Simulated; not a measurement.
# Structure relaxation of AlCo3

These are results of DFT r2SCAN, scalar-relativistic, plane waves, PAW, not measurements.

The start is a database structure of AlCo3, space group P6_3/mmc (No. 194).

Input of the last, converged step (default PAW datasets):

```yaml
crystal:
  lattice:
    - [5.0743622598, 0.0, 0.0]
    - [-2.5371811299, 4.394526625, 0.0]
    - [0.0, 0.0, 4.08565]
  atoms:
    - { symbol: Al, position: [0.66666667, 0.33333333, 0.25], spin: -0.11 }
    - { symbol: Al, position: [0.33333333, 0.66666667, 0.75], spin: -0.11 }
    - { symbol: Co, position: [0.164874, 0.329748, 0.25], spin: 1.76 }
    - { symbol: Co, position: [0.670252, 0.835126, 0.25], spin: 1.76 }
    - { symbol: Co, position: [0.164874, 0.835126, 0.25], spin: 1.76 }
    - { symbol: Co, position: [0.835126, 0.670252, 0.75], spin: 1.76 }
    - { symbol: Co, position: [0.329748, 0.164874, 0.75], spin: 1.76 }
    - { symbol: Co, position: [0.835126, 0.164874, 0.75], spin: 1.76 }
basis:
  ecutwfc: 500
kpoints:
  mp_grid: { grid: [12, 12, 10] }
hamiltonian:
  xc: r2scan
scf:
  occupations: { method: gaussian, width: 0.1 }
output:
  forces: true
  stress: true
  eigenvalues: true
  populations: true
magnetization:
  spin_polarized: true
relax:
  adjacent_minimum: "off"
  f_tol: 0.01
  max_steps: 80
  cell: { stress_tol: 0.05 }
```

Launched as:

```bash
dft run input.yaml --threads 1 --pin off --max-ram 3072MiB --backend cpu --events-out ev --progress --plain --runs-dir out
```

It took 33 min on 1 thread of Arm Neoverse V1 (shared host), peak memory 1.5 GiB.

The program printed at the end:

```
--- Stress (GPa, compression-positive) ---
       -0.024512       0.000000       0.000000
        0.000000      -0.024512       0.000000
        0.000000       0.000000       0.005196
  P = ⅓ Tr σ = -0.0146 GPa (-0.146 kbar)
  k-point 0 ↑: bands = ["-83.4984", "-83.4700", "-83.4660", "-83.4660", "-83.4521", "-83.4521", "-45.5517", "-45.5384", "-45.5118", "-45.4669", "-45.4669", "-45.3776", "-45.3776", "-45.3645", "-45.3645", "-45.3539", "-45.3431", "-45.3431", "-45.0568", "-45.0568", "-45.0191", "-45.0191", "-44.9974", "-44.9363", "5.7696", "10.0953", "11.0194", "11.4743", "11.4915", "11.6486", "11.6486", "11.9371", "11.9371", "12.2121", "12.2121", "12.6730", "12.6730", "12.6995", "13.1594", "13.1594", "13.2796", "13.3903", "13.5974", "13.5974", "14.2083", "14.2083", "14.2810", "14.3325", "14.3325", "14.4003", "14.4003", "14.4467", "14.4467", "15.2315", "15.4474", "15.5682", "15.7876", "16.4883", "16.4883", "17.1500", "18.1449", "18.1449", "19.9774", "22.5809", "23.9942", "23.9942", "24.0890", "24.0890", "25.2137", "25.2137", "25.3372", "26.9725"]
  k-point 1 ↑: bands = ["-83.4977", "-83.4707", "-83.4656", "-83.4656", "-83.4524", "-83.4524", "-45.5513", "-45.5387", "-45.5081", "-45.4659", "-45.4659", "-45.3842", "-45.3842", "-45.3603", "-45.3603", "-45.3579", "-45.3431", "-45.3431", "-45.0553", "-45.0553", "-45.0193", "-45.0193", "-44.9959", "-44.9378", "5.8632", "9.9907", "11.1663", "11.4099", "11.4127", "11.6234", "11.6234", "11.9457", "11.9457", "12.2954", "12.2954", "12.5133", "12.5133", "12.5735", "13.3196", "13.4012", "13.4012", "13.5843", "13.5968", "13.5968", "13.9789", "14.1923", "14.1923", "14.2644", "14.2644", "14.4080", "14.4080", "14.5271", "14.5271", "15.1700", "15.4543", "15.5657", "15.7789", "16.4061", "16.4061", "17.1919", "18.0740", "18.0740", "20.4773", "22.3254", "23.3198", "23.3198", "23.5440", "23.5440", "24.6496", "26.1159", "26.1159", "27.4119"]
  k-point 2 ↑: bands = ["-83.4957", "-83.4727", "-83.4646", "-83.4646", "-83.4534", "-83.4534", "-45.5503", "-45.5395", "-45.4971", "-45.4627", "-45.4627", "-45.3965", "-45.3965", "-45.3693", "-45.3546", "-45.3546", "-45.3430", "-45.3430", "-45.0509", "-45.0509", "-45.0202", "-45.0202", "-44.9916", "-44.9421", "6.1412", "9.7431", "11.1282", "11.2287", "11.5391", "11.5836", "11.5836", "11.9343", "11.9343", "12.3535", "12.3535", "12.4264", "12.4830", "12.4830", "13.4375", "13.4388", "13.6189", "13.6189", "13.7870", "13.7870", "13.8691", "14.1483", "14.1483", "14.2075", "14.2075", "14.4321", "14.4321", "14.6727", "14.6727", "15.0020", "15.4675", "15.5584", "15.8004", "16.1603", "16.1603", "17.2093", "17.8462", "17.8462", "21.7412", "21.8077", "22.3851", "22.3851", "22.7271", "22.7271", "23.5767", "27.4394", "27.4394", "28.4737"]
  k-point 113 ↓: bands = ["-80.9546", "-80.9546", "-80.9532", "-80.9532", "-80.9398", "-80.9398", "-42.8879", "-42.8879", "-42.8822", "-42.8822", "-42.8758", "-42.8758", "-42.8053", "-42.8053", "-42.7946", "-42.7946", "-42.7598", "-42.7598", "-42.7567", "-42.7567", "-42.7254", "-42.7254", "-42.7211", "-42.7211", "9.5055", "9.5055", "10.1559", "10.1559", "10.9754", "10.9754", "13.4146", "13.4146", "13.8377", "13.8377", "14.1162", "14.1162", "14.1706", "14.1706", "14.5209", "14.5209", "14.7629", "14.7629", "15.4355", "15.4355", "15.5699", "15.5699", "16.1686", "16.1686", "16.3295", "16.3295", "16.8278", "16.8278", "17.0977", "17.0977", "17.2747", "17.2747", "17.3262", "17.3262", "17.5349", "17.5349", "20.6801", "20.6801", "22.1419", "22.1419", "23.9686", "23.9686", "27.4105", "27.4105", "28.1306", "28.1306", "28.1812", "28.1812"]
--- Relaxed structure (5 steps of the walk, 5 accepted, 1 SCFs on fresh bases) ---
  F+E_penalty+E_count = -31871.11990435 eV   max|allowed force component| = 3.391e-4 eV/Å   (the final SCF, on the basis selected at the relaxed cell)
  cell:  # Å, volume = 89.8521 Å³
    - [4.991309, 0.0, 0.0]
    - [-2.495655, 4.322601, 0.0]
    - [0.0, 0.0, 4.164556]
  atoms:
    - { symbol: Al, position: [0.666667, 0.333333, 0.25] }
    - { symbol: Al, position: [0.333333, 0.666667, 0.750000] }
    - { symbol: Co, position: [0.165846, 0.331693, 0.25] }
    - { symbol: Co, position: [0.668307, 0.834154, 0.25] }
    - { symbol: Co, position: [0.165846, 0.834154, 0.25] }
    - { symbol: Co, position: [0.834154, 0.668307, 0.750000] }
    - { symbol: Co, position: [0.331693, 0.165846, 0.750000] }
    - { symbol: Co, position: [0.834154, 0.165846, 0.750000] }
--- Löwdin populations: 8 sites ---
  site symbol q [e]    m [muB]
     0     Al      3.7595    -0.2218
     1     Al      3.7595    -0.2218
     2     Co     16.5630     1.5901
     3     Co     16.5630     1.5901
     4     Co     16.5630     1.5901
     5     Co     16.5630     1.5901
     6     Co     16.5630     1.5901
     7     Co     16.5630     1.5901
  spilling = 0.010215 (of n_electrons = 108.000000)
```

Total energies depend on the potentials used, so only differences within one code and one set of settings carry meaning.

The result has space group P6_3/mmc (No. 194). Al is coordinated by 12 Co at 2.50–2.54 Å; around Co lie 8 Co at 2.48–2.53 Å and 4 Al at 2.50–2.54 Å.

Against the elements it lies at -0.14 eV/atom. Energies over the elements count from the elements' standard structures at the same level, with no empirical corrections.

The k mesh leaves about 4 meV/atom of noise in metals. The magnetic state reached may not be the lowest.

Symmetry constrained the relaxation, so the result can be a saddle point.